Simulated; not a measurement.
CrB: strain energy, fitted

CrB, Cmcm, a = 2.893 Å, b = 7.773 Å, c = 2.894 Å. The structure is a COD entry; whether it is the stable form wasn't checked. The program: PBEsol, PAW, 420 eV, Γ-centred 12×6×12 mesh on 8 atoms, Gaussian smearing 0.10 eV; no spin polarisation. Series: uniaxial strain along c, with a, b and atoms relaxed; x is the strain in per cent. y is the free energy over the unstrained cell, V0 = 8.135 Å³/atom.

```tsv
x (%)	y (meV/atom)
-6.0	53.50
-4.0	23.16
-2.0	5.67
0.0	0.00
2.0	5.27
4.0	20.42
6.0	?
```

**Question.** Fit y = c2 x² + c3 x³ to the other rows, turn c2 into a modulus, and predict the missing energy.

**Answer.** Least squares on the rows shown. y = 1.3609 x² − 0.020956 x³. In eV per unit strain² c2 is 13.61; this is Young's modulus along the axis (E = ½ Y V0 ε²): 2 × 13.61 × 160.2 / (8.135) = 536 GPa. At x = 6.0 the fit asked for gives 44.47 meV/atom. The run gave 44.01 meV/atom, so the fit is 0.46 meV/atom too high, 0.86 % of the span of the series, against an rms of 0.03 meV/atom on the fitted rows. The row lies outside the fitted range. With a term in x⁴ added, a fit to the same known rows predicts 44.21 meV/atom, which recovers part of the miss; the known rows don't hold the rest.

Spin polarisation was left out, and a magnetic state may lie lower.

Wall times with 8 atoms in the input, where recorded: PBEsol single point, 30 s; PBEsol cell relaxation (6 runs), 2.8 to 4.9 min each. They ran on one thread of Arm Neoverse V1. The times give a sense of scale, and aren't a controlled comparison. The hosts were shared, so the times are rough. The program was a development build.
